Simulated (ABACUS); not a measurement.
**CSO under changes of volume**

One of the cells (25.353 Å³/atom); the others are scaled copies at fixed shape and fractional positions:

```
CELL_PARAMETERS angstrom
3.29399 1.90179 2.02352
-3.29399 1.90179 2.02352
0.00000 -3.80357 2.02352
ATOMIC_POSITIONS crystal
S 0.54100 0.54100 0.54100
O 0.99149 0.99149 0.99149
C 0.79770 0.79770 0.79770
```

The cell comes from a database or a generator and needn't be the stable form of this composition.

| Quantity | Value |
| --- | --- |
| Program | ABACUS 3.10.1 |
| Functional | PBEsol |
| Potentials or basis | PseudoDojo NC SR 0.4.1 PBEsol standard |
| Cutoff | 1143 eV |
| Density cutoff | 4572 eV |
| Basis | plane waves |
| k mesh | 7 × 7 × 7 |
| Occupations | fermi-dirac, width 0.05 eV |
| Spin | no spin polarisation |

```csv
volume (Å³/atom),energy over the lowest point (meV/atom),pressure (GPa),gap on the mesh (eV),largest force (eV/Å)
23.831,?,?,?,?
24.338,4.08,2.0,5.00,1.292
24.845,0.00,0.6,4.95,0.830
25.353,0.23,-0.7,4.90,1.051
25.860,4.37,-1.9,4.85,1.659
26.367,12.05,-3.0,4.81,2.344
26.874,22.95,-3.9,4.76,2.985
```

Q: What does the run at 23.831 Å³/atom give?

A: Energy over the lowest point 12.93 meV/atom; pressure 3.6 GPa; gap on the mesh 5.04 eV; largest force 1.941 eV/Å.

Worked out: A Birch-Murnaghan fit of order 3 (a polynomial in V^(-2/3)) to the other rows has its minimum at 25.07 Å³/atom with B0 = V·E''(V) = 64 GPa and B' = 3.8 at fixed shape and positions, which overstates the stiffness. It gives 12.91 meV/atom at 23.831 Å³/atom, against the run's 12.93, and -dE/dV = 3.6 GPa, against 3.6. A straight line through the other rows of the gap, of slope -2.41 eV per unit of ln V, extrapolates to 5.05 eV, against the run's 5.04.

Energies are extrapolated to zero smearing.

Caveats: an odd mesh through Γ misses points on the zone boundary, where band edges often lie; forces of over 1 eV/Å show positions far from the minimum, so gaps and moduli don't describe the material at rest (some runs).

Time and hardware: 7 timed runs behind this (PBEsol equation of state; inputs of 3 atoms) took 8.5 to 11 s of wall time each (median 9.2 s), on 4 MPI ranks of Intel Xeon 6975P-C (Granite Rapids). Launch command: `OMP_NUM_THREADS=1 mpirun -np 4 abacus > log`. The hosts were shared, so the times are rough.
